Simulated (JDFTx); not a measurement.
NaMgF3:

```
Mg Na F
1.0
     3.95084    0.00000    0.00000
     0.00000    3.95084    0.00000
     0.00000    0.00000    3.95084
Mg Na F
1 1 3
Direct
  0.50000 0.50000 0.50000
  0.00000 0.00000 0.00000
  0.00000 0.50000 0.50000
  0.50000 0.00000 0.50000
  0.50000 0.50000 0.00000
```

The cell comes from a database or a generator and needn't be the stable form of this composition.

```yaml
Program: JDFTx 1.7.0 (patched build)
Task: relaxation of cell and atoms
Functional: r2SCAN
Potentials_or_basis: SG15-PBE-1.2 with smoothed tails
Cutoff: 1361 eV
Density_cutoff: 10885 eV
k_mesh: 3 × 3 × 3
Occupations: fermi-dirac, width 0.05 eV
Spin: no spin polarisation
```

At the start: pressure -3.3 GPa; volume 12.33 Å³/atom.

Task: Where does the relaxation end?

Result: Over 6 steps the energy falls by 5.9 meV/atom and the volume is 11.78 Å³/atom (-4.5 %); space group Pm-3m (No. 221, to 0.05 Å).

Step by step:
```
step  energy change (eV)  largest force (eV/Å)  pressure (GPa)  volume (Å³)
   1              0.0000                0.0000           -3.29        61.67
   2             -0.0088                0.0000           -2.80        61.21
   3             -0.0294                0.0000            0.14        58.81
   4             -0.0294                0.0000            0.00        58.92
   5             -0.0294                0.0000            0.00        58.92
   6             -0.0294                0.0000            0.00        58.92
```

Final structure:
```yaml
crystal:
  lattice:
    - [3.89124, 0.00000, 0.00000]
    - [0.00000, 3.89124, 0.00000]
    - [0.00000, 0.00000, 3.89124]
  atoms:
    - { symbol: Mg, position: [0.50000, 0.50000, 0.50000] }
    - { symbol: Na, position: [0.00000, 0.00000, 0.00000] }
    - { symbol: F, position: [0.00000, 0.50000, 0.50000] }
    - { symbol: F, position: [0.50000, 0.00000, 0.50000] }
    - { symbol: F, position: [0.50000, 0.50000, 0.00000] }
```

Caveat: the k mesh is coarse (spacing up to 0.53 Å⁻¹), so the values aren't converged; meta-GGA forces are noisy on this grid; the potentials were made for another functional, which shifts forces and pressure.

Timing: the r2SCAN cell relaxation behind this (5 atoms in its input) needed 4.7 min of wall time on 2 threads of Intel Xeon Platinum 8259CL (Skylake/Cascade Lake). The command was `jdftx -c 2 -i NaMgF3.in -o NaMgF3.out`. The host was shared with other jobs.
